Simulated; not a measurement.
Light or heavy electrons for an n-channel?

Plane-wave DFT, PBE, scalar-relativistic PAW potentials, cutoff 420 eV, no spin-orbit coupling; no spin polarisation. Relaxed crystals whose conduction band edge is a single valley at Γ; masses by central differences along the Cartesian axes of the standard setting.

```tsv
crystal	gap (eV)	gap kind	m_x	m_y	m_z (mₑ)
K₂Te (Fm-3m)	2.14	indirect	0.301	0.301	0.301
ZnO (P6_3mc)	0.74	direct	0.137	0.137	0.138
ZnS (P6_3mc)	2.08	direct	0.179	0.179	0.157
Ga₂O₃ (C2/m)	2.01	indirect	0.22	0.231	0.211
```

Take a film 3 nm thick, normal along z, current along x, at 300 K. Work out the injection velocity, the density-of-states capacitance and the confinement shift.

For a non-degenerate gas v_T = √(2k_BT/πm_x) = 5.38×10⁶ cm/s ÷ √(m_x/mₑ); one valley with both spins has C_Q = e²√(m_x m_y)/πħ² = 66.9 μF/cm² × √(m_x m_y)/mₑ; hard walls lift the first subband by ħ²π²/(2m_z t²) = 376 meV nm² ÷ (t² m_z/mₑ).
| crystal | v_T (10⁷ cm/s) | C_Q (μF/cm²) | shift (meV) |
| --- | --- | --- | --- |
| K₂Te (Fm-3m) | 0.98 | 20.1 | 139 |
| ZnO (P6_3mc) | 1.45 | 9.2 | 303 |
| ZnS (P6_3mc) | 1.27 | 12.0 | 266 |
| Ga₂O₃ (C2/m) | 1.15 | 15.1 | 198 |

With a gate oxide of 1 nm equivalent thickness (3.45 μF/cm²), which gives the most current per gate overdrive in the ballistic limit?

The gate capacitance is the series value C_G = 1/(1/C_ox + 1/C_Q), and the current goes as C_G v_T: ZnO (P6_3mc) 1.00, ZnS (P6_3mc) 0.93, Ga₂O₃ (C2/m) 0.88, K₂Te (Fm-3m) 0.79 (relative). For an isotropic mass C_G v_T peaks where C_Q = C_ox, at about 0.05 mₑ. This measure doesn't part those within 10 % of the top value: ZnO (P6_3mc), ZnS (P6_3mc). C_Q is the degenerate value and v_T the non-degenerate one; at high drain bias only forward-going states fill, which halves C_Q, while degeneracy raises the velocity, so values within about 10 % of each other aren't ranked. Scattering and the charge centroid are left out, and so are side valleys, which confinement lifts less and can make the lowest. Compounds of alkali metals are ruled out in practice, since their ions drift in the gate field. Where the shift is over a third of the gap (ZnO (P6_3mc)) the band isn't parabolic that far up, so the true shift is smaller and the mass larger. Semilocal functionals give gaps too small and so, as a rule, masses too light.

Spin-orbit coupling, left out, matters for the members with heavy elements.

Cost: about 12 core-minutes for the runs cited, on Intel Xeon Platinum 8259CL (Skylake/Cascade Lake), Arm Neoverse V1, Intel Xeon Platinum 8488C (Sapphire Rapids) (shared hosts).